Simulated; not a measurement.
A relaxed cell of TaAl3 against its rivals

Atoms and cell were relaxed at zero pressure (0.0 % in volume from the start). The relaxed cell:

```
Ta Al
1.0
     0.00000    3.85874    0.00000
     3.85874    0.00000    0.00000
     1.92937    1.92937   -4.28503
Ta Al
1 3
Direct
  0.50000 0.50000 0.00000
  0.00000 0.00000 0.00000
  0.75000 0.25000 0.50000
  0.25000 0.75000 0.50000
```

Space group I4/mmm (No. 139); conventional cell a = 3.859 Å, b = 3.859 Å, c = 8.570 Å, α = 90.00°, β = 90.00°, γ = 90.00°.

Method: PBE, PAW datasets, plane waves to 420 eV, 8×8×8 Γ-centred mesh, fermi-dirac occupations of width 0.100 eV. Spin: none; no U, no spin-orbit coupling.

Q: What is its formation energy?

A: -0.314 eV an atom at 0 K against the elements' lowest computed crystals and the free molecules of gases, with no empirical correction.

Q: Does it lie on the convex hull?

A: Among the phases that we computed and relaxed alike, the lowest mixture with other formulas is 62 % Al + 38 % Ta2Al (shares of atoms). The cell lies 221 meV an atom below it, so this formula doesn't split. No lower structure of the same formula is in the table beyond the error of 20 meV, so it is stable at this level.

The start was: a database entry at a slightly scaled volume.

Caveats: differences under 20 meV an atom lie within the error of meshes and cutoff; the relaxation keeps the start's symmetry, so a distorted cell may lie lower.

Timing: the run behind this (4 atoms in its input) needed 33 s (wall time) on 2 threads of Arm Neoverse V2. Launch command: `dft run input.yaml --threads 2 --pin off --max-ram 3584MiB --backend cpu --events-out ev --progress --plain --runs-dir out`. The host was shared, and the program was a development build.
